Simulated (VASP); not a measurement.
The system is NaMgSO4F.

```
CELL_PARAMETERS angstrom
3.38631 -4.32147 0.00000
3.38631 4.32147 0.00000
-2.91579 0.00000 6.56849
ATOMIC_POSITIONS crystal
Na 0.66925 0.33075 0.25000
Na 0.33075 0.66925 0.75000
Mg 0.00000 0.00000 0.00000
Mg 0.00000 0.00000 0.50000
S 0.32156 0.67844 0.25000
S 0.67844 0.32156 0.75000
O 0.31692 0.87163 0.13591
O 0.12837 0.68308 0.36409
O 0.68308 0.12837 0.86409
O 0.87163 0.31692 0.63591
O 0.25460 0.40679 0.10439
O 0.59321 0.74540 0.39561
O 0.74540 0.59321 0.89562
O 0.40679 0.25460 0.60438
F 0.92217 0.07783 0.25000
F 0.07783 0.92217 0.75000
```

The cell comes from a database or a generator and needn't be the stable form of this composition.

Base run:

- Program: VASP 6.6.1
- Functional: PBE
- Potentials or basis: VASP PAW PBE potentials, release 64 (Na_pv, Mg, S, O, F)
- Cutoff: 520 eV
- k mesh: 4 × 4 × 3
- Occupations: fermi-dirac, width 0.02 eV
- Spin: no spin polarisation

Its results: band gap on the k mesh 5.58 eV, direct; pressure 0.0 GPa; largest force 0.160 eV/Å.

Question: The run is repeated on the same cell with these changes: functional from PBE to r2SCAN. What comes out?

Answer: Band gap on the k mesh 6.32 eV, direct; pressure -5.2 GPa; largest force 0.516 eV/Å.

r2SCAN gives the wider gap, since meta-GGAs in the generalised Kohn-Sham scheme recover part of the derivative discontinuity.

Caveats: the PAW data sets were made with another functional, which shifts forces and pressure a little (some runs).

Run times: of two timed runs behind this (inputs of 16 atoms), the shorter took 7.7 min of wall time and the longer 18 min, on one MPI rank of Intel Xeon Platinum 8259CL (Skylake/Cascade Lake). Launch command: `mpirun -np 1 vasp_std > vasp.out`. The hosts were shared, so the times are rough.
